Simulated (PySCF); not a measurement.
**triplet C5H5N at 3 levels**

Aim: a comparison of 3 runs (UBLYP/cc-pVDZ, UPBE/cc-pVDZ, USVWN5/cc-pVDZ) of triplet C5H5N. Input form: a Python script.

The results are computed with PySCF 2.14.0.

2 further runs of the same task are left out: 2 set aside as unsound or not needed.

**Experimental background.**

Pyridine, C₅H₅N: measured properties of the free molecule

Energy-resolved positron annihilation on the gas gives a positron-molecule binding energy of 186 ± 5 meV [1]. It is read from the downshift of the C–H stretch resonance, which appears as a single prominent, well-resolved peak near 0.19 eV, with a broad, fairly flat region of enhanced annihilation below it [1].

The other values are compiled ones from reference works and serve as general checks rather than fine tests.

For removal of an electron, the first ionization energy is listed as 9.26 eV [4] and 9.30 eV [5]. Both lie close to the adiabatic threshold, so they are best compared with the energy difference between the relaxed cation and the relaxed neutral molecule; a vertical ionization energy is higher by a few tenths of an eV. For electron attachment, the vertical affinity is −0.60 eV [5]: the anion is a short-lived resonance that lies above the neutral molecule and a free electron, not a bound state.

Among electric properties, the dipole moment is given as 2.19 D in two reference works [2, 3], and the positron study quotes the same figure [1]. The mean polarisability is 9.5 Å³ at 298 K in one compilation [2]; another gives 9.20 Å³ [6], an older electronic value that probably comes from solution data.

Nuclear quadrupole coupling probes the electric field gradient at nitrogen. The largest principal component of the ¹⁴N coupling, eQq/h, is −4.88 ± 0.04 MHz, with an asymmetry parameter of 0.405 ± 0.005 in magnitude [8]. These are older gas-phase values; later microwave work gives a coupling slightly larger in magnitude.

Structural data give a ring C–N bond length of 1.33 Å and a C–N–C angle of 117° [7]. Both are rounded, and the bond length is slightly short against microwave structures, so it should not be used to test differences of about 0.01 Å.

Sources

[1] "Positron annihilation and binding in aromatic and other ring molecules" (2023, arXiv:2312.02779)
[2] a printed reference work, on solvent effects in anion coordination chemistry
[3] a printed reference work, on electric dipole moments of organic molecules
[4] a printed reference work, on atmospheric pressure photoionization in mass spectrometry
[5] a printed reference work, on absolute electronegativity and hardness of atoms and ligands
[6] a printed reference work, on dielectric and polar properties of organic molecules
[7] a printed reference work, on structures of covalent nitrogen compounds and metal amides
[8] a printed reference work, on nuclear quadrupole coupling constants of molecules

This is context; the session makes no direct comparison.

**1. The structure to begin with**

C5H5N has 11 atoms, charge 0, and is taken as a triplet. SMILES of the parent species: `c1ccncc1`. The coordinates come from a PBE0-D4/def2-TZVP relaxation. That shape belongs to the parent species and isn't relaxed for this state.

Bond lengths: C1–C2 1.385 Å, C2–C3 1.387 Å, C3–N4 1.328 Å, N4–C5 1.328 Å, C1–C6 1.385 Å, C5–C6 1.387 Å, C1–H7 1.084 Å, C2–H8 1.083 Å, C3–H9 1.087 Å, C5–H10 1.087 Å, C6–H11 1.083 Å. Some angles: C1–C2–C3 118.4°, C2–C1–C6 118.5°, C2–C3–N4 123.7°, C3–N4–C5 117.3°, N4–C5–C6 123.7°, C1–C6–C5 118.4°, C1–C2–H8 121.3°, C3–C2–H8 120.3°, C2–C1–H7 120.7°, C6–C1–H7 120.7°.

**2. The energy at UBLYP/cc-pVDZ (run 1)**

Contents of run.py:

```python
from pyscf import gto, dft

mol = gto.M(
    atom=[
    ('C', (-0.667720, -0.765770, -0.614490)),
    ('C', (-0.421430, -0.964970, 0.733820)),
    ('C', (0.365230, -0.040170, 1.405070)),
    ('N', (0.898380, 1.030300, 0.826760)),
    ('C', (0.654450, 1.209600, -0.466670)),
    ('C', (-0.117950, 0.346400, -1.230180)),
    ('H', (-1.277400, -1.465020, -1.175580)),
    ('H', (-0.829020, -1.819610, 1.260330)),
    ('H', (0.577170, -0.167840, 2.463300)),
    ('H', (1.099920, 2.091180, -0.919930)),
    ('H', (-0.281610, 0.545900, -2.282410)),
],
    basis='cc-pvdz',
    spin=2,
    max_memory=1860,
    verbose=4,
)

myscf = dft.UKS(mol)
myscf.xc = 'blyp'
myscf.grids.level = 5
myscf.conv_tol = 1e-10
myscf.kernel()
if not myscf.converged:
    myscf = myscf.newton().run(myscf.mo_coeff, myscf.mo_occ)

e_final = myscf.e_tot
print('E = %.10f Eh' % e_final)
```

Run with:

```console
$ OMP_NUM_THREADS=1 python run.py
```

The program printed:

```text
PySCF version 2.14.0

[... 68 lines left out ...]
[... the frontier-level lines of each cycle are left out ...]
[... 17 lines left out ...]
[... 17 lines left out ...]
[... 17 lines left out ...]
[... 17 lines left out ...]
[... 17 lines left out ...]
[... 1 line left out ...]
cycle= 17 E= -248.035679468402  delta_E= -1.2e-10  |g|= 7.17e-06  |ddm|= 6.79e-05


cycle= 18 E= -248.035679468535  delta_E= -1.33e-10  |g|= 5.14e-06  |ddm|= 0.000111


cycle= 19 E= -248.035679468618  delta_E= -8.38e-11  |g|= 4.73e-06  |ddm|= 7.87e-05


Extra cycle  E= -248.03567946872  delta_E= -1.02e-10  |g|= 5.74e-06  |ddm|= 0.000111
converged SCF energy = -248.03567946872  <S^2> = 2.0077734  2S+1 = 3.0051778
E = -248.0356794687 Eh
```

Wall time 42 s (1 thread of AMD EPYC 9R14 (Zen 4), shared host); peak memory 0.6 GiB.

**3. A single-point energy at UPBE/cc-pVDZ (run 2)**

Contents of input.py:

```python
from pyscf import gto, dft

mol = gto.M(
    atom='''
C     -1.261808    -1.447096    -1.161218
C     -0.796387    -1.823529     1.386719
C      0.690185    -0.075910     2.655197
N      1.697692     1.946985     1.562350
C      1.236731     2.285813    -0.881878
C     -0.222893     0.654601    -2.324703
H     -2.413936    -2.768487    -2.221524
H     -1.566621    -3.438565     2.381679
H      1.090693    -0.317172     4.654962
H      2.078548     3.951757    -1.738416
H     -0.532166     1.031601    -4.313130
''',
    unit='bohr',
    charge=0,
    max_memory=1860,
    basis='cc-pvdz',
    verbose=3,
    spin=2,
)

ks = dft.UKS(mol)
ks.xc = 'pbe'
ks.grids.level = 5
ks.conv_tol = 1e-10
ks.kernel()
if not ks.converged:
    ks = ks.newton().run(ks.mo_coeff, ks.mo_occ)

etot = ks.e_tot
print('E = %.10f Eh' % etot)
```

Run with:

```console
$ OMP_NUM_THREADS=1 python input.py
```

The program printed:

```text
WARN: HOMO -0.122187093371054 >= LUMO -0.303473393887781

WARN: HOMO -0.0312133752813715 >= LUMO -0.0746565772275263

WARN: HOMO -0.0404492426209258 >= LUMO -0.193196011002501

WARN: HOMO -0.063659419524249 >= LUMO -0.201896558576601

WARN: HOMO -0.0657689794822298 >= LUMO -0.214337048636936

WARN: HOMO -0.0642765397188243 >= LUMO -0.210002813281317

WARN: HOMO -0.0690412619143235 >= LUMO -0.216741155806421

WARN: HOMO -0.0698316777841801 >= LUMO -0.218539847638505

WARN: HOMO -0.0695741346486547 >= LUMO -0.218893992104148

WARN: HOMO -0.0696551437016071 >= LUMO -0.218819905800134

WARN: HOMO -0.0696375227788608 >= LUMO -0.218812065467274

WARN: HOMO -0.0696415163404795 >= LUMO -0.21880518881043

WARN: HOMO -0.069645607284595 >= LUMO -0.218806492933056

WARN: HOMO -0.069640893478919 >= LUMO -0.21880170433636

WARN: HOMO -0.0696434519743097 >= LUMO -0.218802373720042

WARN: HOMO -0.0696446997247859 >= LUMO -0.218803689896282

WARN: HOMO -0.0696433113730026 >= LUMO -0.218800935726813

converged SCF energy = -247.829281772938  <S^2> = 2.0079862  2S+1 = 3.0053194
E = -247.8292817729 Eh
```

Wall time 37 s (1 thread of AMD EPYC 9R14 (Zen 4), shared host); peak memory 0.6 GiB.

**4. A single-point energy at USVWN5/cc-pVDZ (run 3)**

Contents of calc.py:

```python
from pyscf import gto, dft

mol = gto.M(
    atom='''
C   -0.667720  -0.765770  -0.614490
C   -0.421430  -0.964970   0.733820
C    0.365230  -0.040170   1.405070
N    0.898380   1.030300   0.826760
C    0.654450   1.209600  -0.466670
C   -0.117950   0.346400  -1.230180
H   -1.277400  -1.465020  -1.175580
H   -0.829020  -1.819610   1.260330
H    0.577170  -0.167840   2.463300
H    1.099920   2.091180  -0.919930
H   -0.281610   0.545900  -2.282410
''',
    basis='cc-pvdz',
    verbose=4,
    max_memory=1860,
    spin=2,
    charge=0,
)

calc0 = dft.UKS(mol, xc='svwn')
calc0.grids.level = 5
calc0.conv_tol = 1e-10
calc0.kernel()
if not calc0.converged:
    calc0 = calc0.newton().run(calc0.mo_coeff, calc0.mo_occ)

energy = calc0.e_tot
print('Final energy', energy)
```

Run with:

```console
$ OMP_NUM_THREADS=1 python calc.py
```

The program printed:

```text
PySCF version 2.14.0

[... 62 lines left out ...]
[... the frontier-level lines of each cycle are left out ...]
[... 11 lines left out ...]
[... 11 lines left out ...]
[... 11 lines left out ...]
[... 11 lines left out ...]
[... 11 lines left out ...]
[... 11 lines left out ...]
[... 1 line left out ...]
cycle= 13 E= -245.911381470229  delta_E= -1.23e-09  |g|= 1.32e-05  |ddm|= 9.76e-05


cycle= 14 E= -245.911381470276  delta_E= -4.62e-11  |g|= 1.06e-05  |ddm|= 2.27e-05


cycle= 15 E= -245.911381470327  delta_E= -5.18e-11  |g|= 3.39e-06  |ddm|= 1.47e-05


Extra cycle  E= -245.911381470265  delta_E= 6.2e-11  |g|= 1.08e-05  |ddm|= 1.66e-05
converged SCF energy = -245.911381470265  <S^2> = 2.0047177  2S+1 = 3.0031435
Final energy -245.91138147026533
```

Run time: 22 s. Hardware: 1 thread of AMD EPYC 9R14 (Zen 4), shared host; peak memory 0.4 GiB.

**5. Overview of the runs**

```tsv
run	level	energy (Eh)	dipole moment (D)	HOMO energy (eV)	⟨S²⟩	wall time
1	UBLYP/cc-pVDZ	-248.035679	0.35	-1.70	2.008	42 s
2	UPBE/cc-pVDZ	-247.829282	0.34	-1.90	2.008	37 s
3	USVWN5/cc-pVDZ	-245.911381	0.22	-1.97	2.005	22 s
```

**6. Results**

| quantity | value |
| --- | --- |
| run 3: total energy | -245.91138 Eh |
| run 3: dipole moment | 0.22 D |
| run 3: HOMO energy (highest over α and β) | -1.97 eV |
| run 3: ⟨S²⟩ | 2.005 |

**Reading.** The dipole moment (its size) runs from 0.22 D (USVWN5/cc-pVDZ) to 0.35 D (UBLYP/cc-pVDZ). Totals of different functionals can't be ranked against each other. All runs together took 1.7 min, the longest 42 s.
